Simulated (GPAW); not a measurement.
In:

```
In
1.0
     3.33548    0.00000    0.00000
    -1.66774    2.88861    0.00000
     0.00000    0.00000    5.50914
In
2
Direct
  0.66667 0.33333 0.75000
  0.33333 0.66667 0.25000
```

This isn't the form of In at room conditions, which is tetragonal.

```yaml
Program: GPAW 26.7.0
Task: relaxation of cell and atoms
Functional: PBEsol
Dispersion: D3
Potentials_or_basis: PAW data sets generated in the run's folder for this functional
Cutoff: 600 eV
Basis: pw
k_mesh: 8 × 8 × 4
Occupations: fermi-dirac, width 0.05 eV
Spin: no spin polarisation
```

At the start: pressure -2.7 GPa; volume 26.54 Å³/atom.

Problem. Where does the relaxation end?

Solution. Over 10 steps the energy falls by 35.5 meV/atom and the volume is 25.10 Å³/atom (-5.4 %); space group P6_3/mmc (No. 194, to 0.05 Å).

The path:
| step | energy change (eV) | largest force (eV/Å) | pressure (GPa) | volume (Å³) |
| --- | --- | --- | --- | --- |
| 1 | 0.0000 | 0.0000 | -2.75 | 53.08 |
| 2 | -0.0088 | 0.0000 | -2.43 | 52.56 |
| 3 | -0.0410 | 0.0000 | 1.12 | 48.44 |
| 4 | -0.0440 | 0.0000 | 0.25 | 49.24 |
| 5 | -0.0461 | 0.0000 | 0.10 | 49.39 |
| 6 | -0.0570 | 0.0000 | -0.03 | 49.74 |
| 7 | 0.0184 | 0.0000 | 0.87 | 50.77 |
| 8 | -0.0704 | 0.0001 | 0.04 | 50.28 |
| 9 | -0.0702 | 0.0000 | -0.03 | 50.10 |
| 10 | -0.0710 | 0.0000 | 0.00 | 50.20 |

Final structure:
```xyz
2
Lattice="3.1783 0.0000 0.0000 -1.5891 2.7525 0.0000 0.0000 0.0000 5.7390" Properties=species:S:1:pos:R:3 pbc="T T T"
In    1.5891    0.9175    4.3042
In    0.0000    1.8350    1.4347
```

Caveat: the real-space grid changes only in steps as the cell moves; pairwise dispersion overbinds metals, which lowers pressure and volume.

The PBEsol+D3 cell relaxation behind this (2 atoms in its input) took 2.9 min (wall time) on one thread of Arm Neoverse V2. The host was shared with other jobs, which can slow a run.
